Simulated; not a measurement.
Runs of the program on Al2O3. Symmetry: Cmc2_1, No. 36, orthorhombic system. Conventional cell: a = 9.671 Å, b = 5.504 Å, c = 4.925 Å, α = 90.00°, β = 90.00°, γ = 90.00°. Al (site symmetry 1) has 4 O at 1.68 to 1.80 Å as nearest neighbours. O (site symmetry m) has 2 Al at 1.68 Å as nearest neighbours. O (site symmetry 1) is surrounded by 3 Al at 1.78 to 1.80 Å. Measurements of this composition are mostly on another form, of space group No. 167.

```tsv
task	level	cell	k mesh	cutoff (eV)	gap on the mesh (eV)	pressure (GPa)	relaxed volume (Å³/atom)	largest force (eV/Å)
relaxation of cell and atoms	PBE	relaxed	6 × 6 × 6	420	4.17	0.0	13.56	-
single point	PBE	as given	8 × 8 × 8	420	4.35	4.6	-	0.17
single point	PBE	as given	6 × 6 × 6	500	4.35	4.6	-	0.17
relaxation of cell and atoms	RPBE+D3(BJ)	relaxed	6 × 6 × 6	420	4.63	0.0	(b)	-
relaxation of cell and atoms	r2SCAN+rVV10	relaxed	6 × 6 × 6	500	4.93	0.0	(a)	0.01
```

Alike in all rows: potentials or basis built-in PAW; no spin polarisation; smearing fermi-dirac 0.05 eV.

Q: Fill in the values left out.

A: (a) 13.01; (b) 12.52.

Caveats: the plane-wave basis is chosen anew once the cell has moved, so the energies of steps on either side of that aren't comparable (some runs); the PAW data sets come from PBE, with cores solved anew for the run's functional, which leaves a small shift of forces and pressure (some runs).

A k mesh can miss the band edges.

Time and hardware: 5 timed runs behind this (inputs of 10 atoms) took 4.8 to 69 s of wall time each (median 44 s), on 4 threads of Arm Neoverse V2. For example: PBE single point (2 runs), 4.8 to 14 s each; PBE cell relaxation, 44 s; RPBE+D3(BJ) cell relaxation, 51 s. This isn't a like-for-like benchmark. The hosts were shared, and the program was a development build.
